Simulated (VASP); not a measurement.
# Al3Pt2 (P-3m1) in VASP: a series of runs, part 2 of 2

VASP 6.6.1. Earlier steps stand in the parts before.

### Step 4. Single point, PBE

This run uses another cell than the first one, of 15.91 Å³/atom, 0.975 times its volume.

File INCAR:

```
SYSTEM = Al3Pt2
ALGO = Normal
EDIFF = 1E-7
ENCUT = 520
GGA = PE
ISIF = 2
ISMEAR = 0
LASPH = .True.
LCHARG = .False.
LREAL = .False.
LWAVE = .False.
NBANDS = 22
NELM = 100
PREC = Accurate
SIGMA = 0.1
```

File KPOINTS:

```
k-points
0
Gamma
  6 6 4
  0 0 0
```

File POSCAR:

```
Al3Pt2
1.0
    4.2071400000      0.0000000000      0.0000000000
   -2.1035700000      3.6434900000      0.0000000000
    0.0000000000      0.0000000000      5.1889620000
Al Pt
3 2
Direct
    0.0000000000      0.0000000000      0.0000000000
    0.3333330000      0.6666670000      0.6468300000
    0.6666670000      0.3333330000      0.3531700000
    0.3333330000      0.6666670000      0.1661260000
    0.6666670000      0.3333330000      0.8338750000
```

Potentials or basis: VASP PAW PBE potentials, release 64 (Al, Pt).

Run with:

```bash
$ cat potpaw_PBE.64/Al/POTCAR potpaw_PBE.64/Pt/POTCAR > POTCAR
$ mpirun -np 1 vasp_std > vasp.out
```

OUTCAR:

```text
SYSTEM = Al3Pt2
   EDIFF = 1E-7
   ENCUT = 520
   GGA = PE
   ISIF = 2
   ISMEAR = 0
   LASPH = .True.
   LREAL = .False.
   NELM = 100
   PREC = Accurate

 ion  position               nearest neighbor table
   1  0.000  0.000  0.000-   5 2.58   4 2.58   5 2.58   5 2.58   4 2.58   4 2.58   2 3.04   3 3.04
                             2 3.04   3 3.04   2 3.04   3 3.04
   2  0.333  0.667  0.647-   4 2.49   5 2.62   5 2.62   5 2.62   4 2.69   3 2.87   3 2.87   3 2.87
                             1 3.04   1 3.04   1 3.04
   3  0.667  0.333  0.353-   5 2.49   4 2.62   4 2.62   4 2.62   5 2.69   2 2.87   2 2.87   2 2.87
                             1 3.04   1 3.04   1 3.04
   4  0.333  0.667  0.166-   2 2.49   1 2.58   1 2.58   1 2.58   3 2.62   3 2.62   3 2.62   2 2.69
                             5 2.98   5 2.98   5 2.98
   5  0.667  0.333  0.834-   3 2.49   1 2.58   1 2.58   1 2.58   2 2.62   2 2.62   2 2.62   3 2.69
                             4 2.98   4 2.98   4 2.98

  LATTYP: Found a hexagonal cell.
 ALAT       =     4.2071400000
 C/A-ratio  =     1.2333704132

  Lattice vectors:

 A1 = (   4.2071400000,   0.0000000000,   0.0000000000)
 A2 = (  -2.1035700000,   3.6434900000,   0.0000000000)
 A3 = (   0.0000000000,   0.0000000000,   5.1889620000)

Analysis of symmetry for initial positions (statically):
=====================================================================
 Subroutine PRICEL returns:
 Original cell was already a primitive cell.

 Routine SETGRP: Setting up the symmetry group for a
 hexagonal supercell.

 Subroutine GETGRP returns: Found 12 space group operations
 (whereof 12 operations were pure point group operations)
 out of a pool of 24 trial point group operations.

The static configuration has the point symmetry D_3d.

Analysis of symmetry for dynamics (positions and initial velocities):
=====================================================================
 Subroutine PRICEL returns:
 Original cell was already a primitive cell.

 Routine SETGRP: Setting up the symmetry group for a
 hexagonal supercell.

 Subroutine GETGRP returns: Found 12 space group operations
 (whereof 12 operations were pure point group operations)
 out of a pool of 24 trial point group operations.

The dynamic configuration has the point symmetry D_3d.

 Subroutine INISYM returns: Found 12 space group operations
 (whereof 12 operations are pure point group operations),
 and found     1 'primitive' translations

----------------------------------------------------------------------------------------

                                     Primitive cell

  volume of cell :      79.5399

  direct lattice vectors                    reciprocal lattice vectors
     4.207140000  0.000000000  0.000000000     0.237691163  0.137231061  0.000000000
    -2.103570000  3.643490000  0.000000000     0.000000000  0.274462123  0.000000000
     0.000000000  0.000000000  5.188962000     0.000000000  0.000000000  0.192716771

  length of vectors
     4.207140000  4.207139898  5.188962000     0.274462116  0.274462123  0.192716771

  position of ions in fractional coordinates (direct lattice)
     0.000000000  0.000000000  0.000000000
     0.333333000  0.666667000  0.646830000
     0.666667000  0.333333000  0.353170000
[... 38 lines left out ...]
            Coordinates               Weight
  0.000000  0.000000  0.000000      1.000000
  0.166667  0.000000  0.000000      6.000000
  0.333333 -0.000000  0.000000      6.000000
  0.500000 -0.000000  0.000000      3.000000
  0.166667  0.166667  0.000000      6.000000
  0.333333  0.166667  0.000000     12.000000
[... 16 lines left out ...]
  0.333333  0.166667  0.500000     12.000000
  0.333333  0.333333  0.500000      2.000000
   k-points           NKPTS =     24   k-points in BZ     NKDIM =     24   number of bands    NBANDS=     22
   number of dos      NEDOS =    301   number of ions     NIONS =      5
   total plane-waves  NPLWV =  40960
   dimension x,y,z NGX =    32 NGY =   32 NGZ =   40
   dimension x,y,z NGXF=    64 NGYF=   64 NGZF=   80
   ions per type =               3   2
   NGX,Y,Z   is equivalent  to a cutoff of  12.64, 12.64, 12.82 a.u.
   NGXF,Y,Z  is equivalent  to a cutoff of  25.29, 25.29, 25.63 a.u.
 SYSTEM =  Al3Pt2
   PREC   = accura    normal or accurate (medium, high low for compatibility)
   ISTART =      0    job   : 0-new  1-cont  2-samecut
   ICHARG =      2    charge: 1-file 2-atom 10-const
   ISPIN  =      1    spin polarized calculation?
   LNONCOLLINEAR =      F non collinear calculations
   LSORBIT =      F    spin-orbit coupling
   LASPH  =      T    aspherical Exc in radial PAW
   ENCUT  =  520.0 eV  38.22 Ry    6.18 a.u.   7.82  7.82  9.65*2*pi/ulx,y,z
   NELM   =    100;   NELMIN=  2; NELMDL= -5     # of ELM steps
   EDIFF  = 0.1E-06   stopping-criterion for ELM
   LREAL  =      F    real-space projection
   EDIFFG = 0.1E-05   stopping-criterion for IOM
   NSW    =      0    number of steps for IOM
   IBRION =     -1    ionic relax: 0-MD 1-quasi-New 2-CG
   NFREE  =      0    steps in history (QN), initial steepest desc. (CG)
   ISIF   =      2    stress and relaxation
   ISYM   =      2    0-nonsym 1-usesym 2-fastsym
   POTIM  = 0.5000    time-step for ionic-motion
   TEBEG  =    0.0;   TEEND  =   0.0 temperature during run
   PSTRESS=    0.0 pullay stress
   NELECT =      29.0000    total number of electrons
   NUPDOWN=      -1.0000    fix difference up-down
   EMIN   =  10.00;   EMAX   =-10.00  energy-range for DOS
   EFERMI =   0.00;   METHOD = LEGACY
   ISMEAR =     0;   SIGMA  =   0.10  broadening in eV -4-tet -1-fermi 0-gaus
   EFERMI_NEDOS =   21; number of points for ismear=-14 and -15
   IALGO  =     38    algorithm
   IMIX   =      4    mixing-type and parameters
     AMIX     =   0.40;   BMIX     =  1.00
     AMIX_MAG =   1.60;   BMIX_MAG =  1.00
  volume/ion in A,a.u.               =      15.91       107.35
  Fermi-wavevector in a.u.,A,eV,Ry     =   1.169533  2.210097 18.610150  1.367807
  Thomas-Fermi vector in A             =   2.306004
   LORBIT       =      0    0 simple, 1 ext, 2 COOP (PROOUT), +10 PAW based schemes
   GGA     = PE    functional components
   LHFCALC =     F    Hartree Fock is set to
   AEXX    =    0.0000 exact exchange contribution
   IVDW    =     0    specifies the selected vdW correction
   LEPSILON=     F    determine dielectric tensor
   LRPA    =     F    only Hartree local field effects (RPA)
 non-spin polarized calculation
 Gauss-broadening in eV      SIGMA  =   0.10
  energy-cutoff  :      520.00
  volume of cell :       79.54
 maximum number of plane-waves:      2173
 NGX is ok and might be reduce to    32
   NGX = 15   NGY = 15   NGZ = 19

 number of electron      28.9999999 magnetization

 Free energy of the ion-electron system (eV)
  ---------------------------------------------------
  ext. energy  EPLUGINS =         0.00000000
  ---------------------------------------------------
  free energy    TOTEN  =       -28.37496186 eV

  energy without entropy =      -28.36723844  energy(sigma->0) =      -28.37110015

 E-fermi :   9.4698     XC(G=0): -11.2840

 val. band max:        9.4241133693   @ k =   0.0000   0.0000   0.2500
 cond. band min:       9.4965164399   @ k =   0.1667   0.1667   0.2500
 fundamental gap:      0.0724030705
 Fermi energy:         9.4697509401

 k-point     1 :       0.0000    0.0000    0.0000
  band No.  band energies     occupation
      1      -1.7684      2.00000
      2       2.1746      2.00000
      3       3.4501      2.00000
      4       3.4547      2.00000
      5       3.4548      2.00000
      6       4.1105      2.00000
[... 589 lines left out ...]
     21      16.5042      0.00000
     22      17.2168      0.00000

------------------------ aborting loop because EDIFF is reached ----------------------------------------

  FORCE on cell =-STRESS in cart. coord.  units (eV):
  Direction    XX          YY          ZZ          XY          YZ          ZX
  --------------------------------------------------------------------------------------
  -------------------------------------------------------------------------------------
  Total        1.9668608      1.9668607      1.8245739      0.0000000      0.0000000      0.0000000
  in kB       39.6186051     39.6186026     36.7525106      0.0000000      0.0000000      0.0000000
  external PRESSURE =      38.6632394 kB  Pullay stress =       0.0000000 kB

 VOLUME and BASIS-vectors are now :
 -----------------------------------------------------------------------------
  energy-cutoff  :      520.00
  volume of cell :       79.54
      direct lattice vectors                 reciprocal lattice vectors
     4.207140000  0.000000000  0.000000000     0.237691163  0.137231061  0.000000000
    -2.103570000  3.643490000  0.000000000     0.000000000  0.274462123  0.000000000
     0.000000000  0.000000000  5.188962000     0.000000000  0.000000000  0.192716771

 POSITION                                       TOTAL-FORCE (eV/Angst)
 -----------------------------------------------------------------------------------
      0.00000      0.00000      0.00000         0.000000      0.000000      0.000000
     -0.00000      2.42899      3.35638        -0.000000      0.000000     -0.042425
      2.10357      1.21450      1.83259         0.000000     -0.000000      0.042425
     -0.00000      2.42899      0.86202        -0.000000      0.000000      0.066673
      2.10357      1.21450      4.32695         0.000000     -0.000000     -0.066673
 -----------------------------------------------------------------------------------
    total drift:                                0.000000     -0.000000     -0.001821

  FREE ENERGIE OF THE ION-ELECTRON SYSTEM (eV)
  ---------------------------------------------------
  free  energy   TOTEN  =       -28.3749618588 eV

  energy  without entropy=      -28.3672384435  energy(sigma->0) =      -28.37110015
```

stdout:

```text
POSCAR found type information on POSCAR AlPt
 POSCAR found :  2 types and       5 ions
 scaLAPACK will be used
 LDA part: xc-table for (Slater+PW92), standard interpolation
 POSCAR, INCAR and KPOINTS ok, starting setup
 FFT: planning ... GRIDC
 FFT: planning ... GRID_SOFT
 FFT: planning ... GRID
 WAVECAR not read
 entering main loop
```

Run time: 29 s. Hardware: 1 thread of Intel Xeon Platinum 8488C (Sapphire Rapids), shared host; peak memory 0.2 GiB.

Results:

```yaml
Free_energy: -28.3750 eV
Pressure: 3.9 GPa
Largest_force: 0.067 eV/Å
Band_gap_on_the_k_mesh: none (metal or under the smearing width)
```

Forces on the atoms (eV/Å):
```
Al   0.000  0.000  0.000
Al   0.000  0.000 -0.042
Al   0.000  0.000  0.042
Pt   0.000  0.000  0.067
Pt   0.000  0.000 -0.067
```

Spin-orbit coupling is left out, which matters for the levels of Pt.

### Step 5. The runs side by side

| task | cell | cutoff (eV) | gap on the mesh (eV) | pressure (GPa) | largest force (eV/Å) |
| --- | --- | --- | --- | --- | --- |
| single point | P-3m1, 16.32 Å³/atom | 520 | none | -0.2 | 0.01 |
| relaxation of cell and atoms | relaxed | 600 | none | 0.0 | 0.02 |
| single point | P-3m1, 15.91 Å³/atom | 520 | none | 3.9 | 0.07 |

Alike in all rows: level PBE; potentials or basis VASP PAW PBE potentials, release 64 (Al, Pt); no spin polarisation; k mesh 6 × 6 × 4; smearing gaussian 0.1 eV.

Total energies depend on the potentials used, so only differences within one code and one set of settings carry meaning.
